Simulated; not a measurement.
## Bi2Pd (Froodite) under changes of volume

One of the cells (24.947 Å³/atom); the others are scaled copies at fixed shape and fractional positions:

```
Bi Pd
1.0
     6.37000   -2.12500    0.00000
     6.37000    2.12500    0.00000
    -1.23385    0.00000    5.52900
Bi Pd
4 2
Direct
  0.42400 0.42400 0.20400
  0.57600 0.57600 0.79600
  0.84400 0.84400 0.67900
  0.15600 0.15600 0.32100
  0.77400 0.77400 0.18000
  0.22600 0.22600 0.82000
```

| Item | Value |
| --- | --- |
| Program | unnamed code |
| Functional | PBEsol |
| Potentials or basis | built-in PAW |
| Cutoff | 420 eV (not typed: the program's choice for these potentials) |
| k mesh | 7 × 7 × 5 |
| Occupations | fermi-dirac, width 0.05 eV |
| Spin | no spin polarisation |

```csv
volume (Å³/atom),energy over the lowest point (meV/atom),pressure (GPa),largest force (eV/Å)
23.450,27.03,6.3,0.645
23.949,11.26,3.9,0.581
24.448,?,?,?
24.947,0.00,-0.1,0.506
25.446,3.02,-1.8,0.472
25.945,10.95,-3.3,0.439
26.444,23.25,-4.6,0.408
```

Q: What does the run at 24.448 Å³/atom give?

A: Energy over the lowest point 2.52 meV/atom; pressure 1.8 GPa; largest force 0.543 eV/Å.

Worked out: A Birch-Murnaghan fit of order 3 (a polynomial in V^(-2/3)) to the other rows has its minimum at 24.91 Å³/atom with B0 = V·E''(V) = 89 GPa and B' = 4.9 at fixed shape and positions, which overstates the stiffness. It gives 2.51 meV/atom at 24.448 Å³/atom, against the run's 2.52, and -dE/dV = 1.8 GPa, against 1.8.

Energies are extrapolated to zero smearing.

Caveats: the PAW data sets come from PBE, with cores solved anew for the run's functional, which leaves a small shift of forces and pressure.

Timing: 7 timed runs behind this (PBEsol single point; inputs of 6 atoms) needed 17 to 29 s of wall time each (median 20 s), on one thread of Intel Xeon at 2.3 GHz. Launch command: `dft run input.yaml --threads 1 --pin off --max-ram 3584MiB --backend cpu --events-out ev --progress --plain --runs-dir out`. The hosts were shared, so the times are rough. The program was a development build.
